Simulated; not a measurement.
SnTe2Pb, space group P4/mmm, a charge-density difference against the sublattices

Program: the DFT code, driven from Python.

The cells in order, each with its output:

In [1]:
```python
import warnings

import dft as az
import numpy as np
```

In [2]:
```python
config = {
    "xc": "lda",
    "filling": "fermi_dirac",
    "width_ev": 0.05,
    "cutoff": 460,
    "mesh": (4, 4, 3),
}

vectors0 = np.array([
    [4.564864, 0.0, 0.0],
    [0.0, 4.564864, 0.0],
    [0.0, 0.0, 6.465484],
])
sites = [
    ("Sn", (0.5, 0.5, 0.5)),
    ("Te", (0.0, 0.0, 0.5)),
    ("Te", (0.5, 0.5, 0.0)),
    ("Pb", (0.0, 0.0, 0.0)),
]
```

In [3]:
```python
def make_crystal(cell):
    crystal = az.Crystal(lattice=az.Lattice.of(cell))
    for symbol, position in sites:
        crystal = crystal.atom(symbol, position)
    return crystal
```

In [4]:
```python
warnings.simplefilter("ignore", az.DeckWarning)
```

In [5]:
```python
def solve(crystal):
    return (
        crystal.calculation()
        .functional(config["xc"])
        .occupations(config["filling"], width=config["width_ev"])
        .basis(config["cutoff"], grid_basis="typed")
        .kpoints(*config["mesh"])
        .density()
        .run(threads=1)
    )
```

In [6]:
```python
whole = solve(make_crystal(vectors0))
difference = whole.density().channels[0].density_e_per_ang3.copy()
binding = whole.report["free_energy_ev"]
for element in ["Sn", "Te", "Pb"]:
    part = az.Crystal(lattice=az.Lattice.of(vectors0))
    for symbol, position in sites:
        if symbol == element:
            part = part.atom(symbol, position)
    alone = solve(part)
    difference -= alone.density().channels[0].density_e_per_ang3
    binding -= alone.report["free_energy_ev"]
    print(f"{element} sublattice: {alone.report['n_electrons']:g} electrons, {alone.report['n_iterations']} iterations")
```
```text
Sn sublattice: 14 electrons, 8 iterations
Te sublattice: 32 electrons, 6 iterations
Pb sublattice: 14 electrons, 7 iterations
```

In [7]:
```python
voxel = abs(np.linalg.det(vectors0)) / difference.size
print(f"energy of the crystal less its unpolarised sublattices: {binding / len(sites):.4f} eV/atom")
print(f"net charge of the difference {difference.sum() * voxel:.5f} e, charge moved {0.5 * np.abs(difference).sum() * voxel:.3f} e")
print(f"extremes {difference.min():.4f} and {difference.max():.4f} e/A^3")
for (symbol, position) in sites:
    index = tuple(int(round(p * n)) % n for p, n in zip(position, difference.shape))
    print(f"  change of the pseudo-density at the grid point nearest {symbol}: {difference[index]:+.4f} e/A^3")
```
```text
energy of the crystal less its unpolarised sublattices: -2.9483 eV/atom
net charge of the difference 0.00000 e, charge moved 0.724 e
extremes -0.0383 and 0.0530 e/A^3
  change of the pseudo-density at the grid point nearest Sn: -0.0176 e/A^3
  change of the pseudo-density at the grid point nearest Te: +0.0128 e/A^3
  change of the pseudo-density at the grid point nearest Te: +0.0127 e/A^3
  change of the pseudo-density at the grid point nearest Pb: -0.0382 e/A^3
```

Notes:
- Spin-orbit coupling, which matters for elements this heavy, is left out.
- Densities and potentials on the grid are those of the valence electrons, and inside the cores they hang on the potentials used.
- The structure comes from a database of computed cells and needn't be a stable or known phase.
- Charge moved counts every rearrangement, bonding and polarisation too, and is no transfer between atoms; the bare sublattices are artificial references. Values near the nuclei depend on the potentials.
- Finished in 5.6 s on 1 thread of Arm Neoverse V2, with other jobs on the host, peak memory 0.46 GiB.

(Lines on the test bed's own set-up are left out of the output.)
